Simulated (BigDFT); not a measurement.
**LiBr in BigDFT: convergence with fine region**

Input of the first run (fine region 3); the others differ in this setting and in those tied to it:

input.yaml

```yaml
dft:
  hgrids: [0.5251, 0.5251, 0.55]
  rmult: [10.0, 3.0]
  ixc: -116133
  gnrm_cv: 3.e-05
  ncong: 1
  idsx: 6
  itermax: 4
  nrepmax: 1
kpt:
  method: mpgrid
  ngkpt: [4, 4, 3]
mix:
  iscf: 17
  itrpmax: 50
  rpnrm_cv: 1.e-09
  norbsempty: 5
  tel: 0.00183747
  occopt: 2
  alphamix: 0.5
  alphadiis: 1.0
ig_occupation:
  Br: {4d: 0.0, 4p: 5.0, 4s: 2.0}
  Li: {1s: 2.0, 2p: 0.0, 2s: 1.0}
posinp:
  units: angstroem
  cell: [3.890006535, 3.890006535, 5.5013]
  positions:
  - {Br: [1.963714199, 2.003870737, 0.0220547117]}
  - {Br: [0.0187109314, 0.0588674689, 2.772704712]}
  - {Li: [1.963632509, 1.895491264, 2.718329863]}
  - {Li: [0.0186292413, 3.840494532, 5.468979863]}
```

Potentials or basis: GTH-PBE (Br q7, Li q3).

The run is started by

```sh
$ OMP_NUM_THREADS=1 bigdft  # reads input.yaml, psppar.Br, psppar.Li
```

The cell isn't the ideal one: atoms moved at random.

Hardware: 1 thread of Intel(R) Xeon(R) Platinum 8259CL CPU @ 2.50GHz (Skylake/Cascade Lake) (shared host).

```tsv
fine region	energy less the tightest run, at zero smearing (meV/atom)	SCF cycles	CPU time (s)	peak memory (GiB)
3	152.34	14	790	0.4
4	25.94	14	900	0.53
5	0.00	22	1000	0.73
```

Not settled before the last step: the energy (to 1 meV/atom). The tightest run that finished is the yardstick and may itself not be fully converged.

Caveat, for the tightest run too: the magnetic or orbital state may not be the lowest.
